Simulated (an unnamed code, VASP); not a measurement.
Two plane-wave programs on Cr

INCAR

```
SYSTEM = Cr
PREC = Accurate
ENCUT = 600
EDIFF = 1E-7
ISMEAR = 0
SIGMA = 0.1
LREAL = .FALSE.
LASPH = .TRUE.
NELM = 100
ALGO = Normal
ISIF = 3
LWAVE = .FALSE.
LCHARG = .FALSE.
GGA = PE
IVDW = 12
IBRION = 2
NSW = 100
EDIFFG = -0.005
```

The input KPOINTS:

```
Automatic mesh
0
G
  20 20 10
  0 0 0
```

File POSCAR:

```
Cr
1.0
    1.1470505050     -2.4670251200      0.0000000000
    1.1470505050      2.4670251200      0.0000000000
    0.0000000000      0.0000000000      4.0643107400
Cr
2
Direct
    0.1294674200      0.8705325800      0.7500000000
    0.8705325800      0.1294674200      0.2500000000
```

Input for the unnamed code:

```yaml
crystal:
  lattice:
    - [1.147050505, -2.46702512, 0.0]
    - [1.147050505, 2.46702512, 0.0]
    - [0.0, 0.0, 4.06431074]
  atoms:
    - { symbol: Cr, position: [0.12946742, 0.87053258, 0.75] }
    - { symbol: Cr, position: [0.87053258, 0.12946742, 0.25] }
basis:
  ecutwfc: 420
kpoints:
  mp_grid: { grid: [20, 20, 10] }
hamiltonian:
  xc: pbe
  dispersion: d3bj
scf:
  occupations: { method: gaussian, width: 0.1 }
output:
  forces: true
  stress: true
  eigenvalues: true
relax:
  adjacent_minimum: "off"
  f_tol: 0.005
  max_steps: 80
  cell: { stress_tol: 0.05 }
```

This isn't the form of Cr at room conditions, which is bcc.

Alike in both runs: task relaxation of cell and atoms; functional PBE; dispersion D3(BJ); k mesh 20 × 20 × 10; occupations gaussian, width 0.1 eV; no spin polarisation.

|  | VASP | unnamed code |
| --- | --- | --- |
| version | VASP 6.6.1 | unnamed code |
| potentials or method | VASP PAW PBE potentials, release 64 (Cr_pv) | scalar-relativistic, plane waves, PAW |
| plane-wave cutoff (eV) | 600 | 420 |
| valence electrons in the cell | 24 | 28 |

|  | VASP | unnamed code | unnamed code less VASP |
| --- | --- | --- | --- |
| gap on the k mesh at the Fermi level, each at its own relaxed structure (eV) | none | none | - |
| relaxed volume (Å³/atom) | 11.48 | 11.50 | +0.018 |
| relaxed cell length with the largest relative difference (Å) | 4.180 | 4.184 | +0.0036 |
| energy change over the relaxation (meV/atom) | -9 | -9 | -0.3 |

A gap of «none» marks a metal or a gap that the smearing closes. The two sets of potentials don't hold the same shells in valence.

Caveats: the run has no spin polarisation; pairwise dispersion overbinds metals, which lowers pressure and volume. Spin polarisation is off, so any magnetic state and its effect on volume and gap are missing.
